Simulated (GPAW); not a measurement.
# W in GPAW: the effect of target pressure

Crystal: W.

```xyz
1
Lattice="0.0000 2.0300 2.0300 2.0300 0.0000 2.0300 2.0300 2.0300 0.0000" Properties=species:S:1:pos:R:3 pbc="T T T"
W     0.0000    0.0000    0.0000
```

This isn't the form of W at room conditions, which is bcc.

Alike in all runs:

| Item | Value |
| --- | --- |
| Program | GPAW 26.7.0 |
| Task | relaxation of cell and atoms |
| Functional | PBEsol |
| Potentials or basis | PAW data sets generated in the run's folder for this functional |
| Cutoff | 600 eV |
| Basis | pw |
| k mesh | 11 × 11 × 11 |
| Occupations | fermi-dirac, width 0.05 eV |
| Spin | no spin polarisation |

Each run relaxes the cell or the atoms first.

```tsv
target pressure	target pressure	relaxed volume (Å³/atom)
0 GPa	-	15.98
2 GPa	2 GPa	15.88
5 GPa	5 GPa	15.73
10 GPa	10 GPa	15.51
20 GPa	20 GPa	15.09
30 GPa	30 GPa	?
```

What does the run with target pressure 30 GPa give?

Relaxed volume 14.72 Å³/atom.

Worked out: In Murnaghan's law V^(-B') rises as a straight line in P. The other rows fit best with B' = 3.7, V0 = 15.98 Å³/atom and B0 = 314 GPa, which gives 14.72 Å³/atom at 30 GPa, against the run's 14.72.

Caveats: the real-space grid changes only in steps as the cell moves.

Time and hardware: 6 timed runs behind this (PBEsol cell relaxation) needed 36 to 39 s of wall time each (median 37 s), on one thread of Arm Neoverse V1. The hosts were shared with other jobs.
